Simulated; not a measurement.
**TiRu: relaxation of cell and atoms with PBE0**

TiRu:

```
Ru Ti
1.0
     3.06700    0.00000    0.00000
     0.00000    3.06700    0.00000
     0.00000    0.00000    3.06700
Ru Ti
1 1
Direct
  0.00000 0.00000 0.00000
  0.50000 0.50000 0.50000
```

* Program: an electronic-structure code
* Task: relaxation of cell and atoms
* Functional: PBE0
* Potentials or basis: built-in PAW
* Cutoff: 420 eV (not typed: the program's choice for these potentials)
* k mesh: 5 × 5 × 5
* Occupations: fermi-dirac, width 0.05 eV
* Spin: no spin polarisation

The relaxed volume is 14.34 Å³/atom and the relaxed cell is a = 3.061 Å, b = 3.061 Å, c = 3.061 Å, α = 90.00°, β = 90.00°, γ = 90.00°. The space group after relaxing (to 0.05 Å) is Pm-3m (No. 221) and the energy gained by relaxing is 0.4 meV/atom. The ionic steps are 3, the pressure after relaxing is 0.0 GPa and the band gap on the k mesh is 0.72 eV, indirect (least direct gap 1.60 eV).

Step by step:
```csv
step,energy change (eV),largest force (eV/Å),volume (Å³)
1,0.0000,0.0000,28.85
2,-0.0008,0.0000,28.68
3,-0.0008,0.0000,28.68
```

Final structure:
```
Ru Ti
1.0
     3.06103    0.00000    0.00000
     0.00000    3.06103    0.00000
     0.00000    0.00000    3.06103
Ru Ti
1 1
Direct
  0.00000 0.00000 0.00000
  0.50000 0.50000 0.50000
```

Levels at points of the mesh, in eV from the valence-band top:
| k point | band 12 | band 13 | band 14 | band 15 | band 16 | band 17 |
| --- | --- | --- | --- | --- | --- | --- |
| (0.00, 0.00, 0.00) | -1.86 | -1.86 | -1.86 | 3.37 | 3.37 | 4.84 |

It took 48 s on 1 × NVIDIA H100 80GB HBM3 with 2 threads of AMD EPYC 7R13 Processor (Zen 3), with other jobs on the host, peak memory 1.8 GiB.

Caveat: odd divisions of the mesh miss points on the zone boundary, where band edges often lie, so the gap on the mesh can be too wide; the plane-wave basis is chosen anew once the cell has moved, so the energies of steps on either side of that aren't comparable; the PAW data sets come from PBE, with cores solved anew for the run's functional, which leaves a small shift of forces and pressure. A k mesh can miss the band edges.
